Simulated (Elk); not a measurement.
CuRhO2: Kohn–Sham core eigenvalues

```
CELL_PARAMETERS angstrom
1.54295 0.89083 5.68845
-1.54295 0.89083 5.68845
0.00000 -1.78165 5.68845
ATOMIC_POSITIONS crystal
Cu 0.00000 0.00000 0.00000
Rh 0.50000 0.50000 0.50000
O 0.89284 0.89284 0.89284
O 0.10716 0.10716 0.10716
```

Atoms are numbered in the order listed.

Structure from Materials Project entry mp-14116 (possibly hypothetical), not relaxed further.

Computed with DFT, PBE, all-electron APW+lo, Dirac cores, scalar-relativistic bands (Elk 11.2.3 with local patches).

Settings: a Γ-centred 9×9×9 k mesh, Fermi–Dirac smearing of 0.0136 eV, R·Kmax = 8 on the mean sphere radius, lmax = 10, no spin polarisation; no run of a second program bears this one out, and levels, gaps and moments can depend on Elk's basis and start.

Levels are Kohn–Sham eigenvalues in eV below the valence-band top. Cores are solved by the Dirac equation on point nuclei, without Breit or QED terms; the bands are scalar-relativistic. These are initial-state values: measured binding energies are usually larger (except deep s levels of the heaviest atoms), while splittings and shifts carry over better.

Cu1 (sphere radius 1.80 bohr, 26.86 e inside): 1s 8846.3, 2s 1059.64, 2p1/2 927.90, 2p3/2 907.40, 3s 111.93
Rh2 (sphere radius 1.95 bohr, 41.84 e inside): 1s 23023.0, 2s 3334.0, 2p1/2 3086.5, 2p3/2 2941.9, 3s 592.78, 3p1/2 495.94, 3p3/2 471.06, 3d3/2 299.67, 3d5/2 294.76
O3 (sphere radius 1.35 bohr, 6.29 e inside): 1s 507.12

Q: What are the spin–orbit splittings of the core shells of Rh2?

A: 2p 144.6 eV, 3p 24.9 eV, 3d 4.9 eV.

The Elk run behind this (4 atoms in its input) took 10 min of wall time on one thread (processor not recorded).
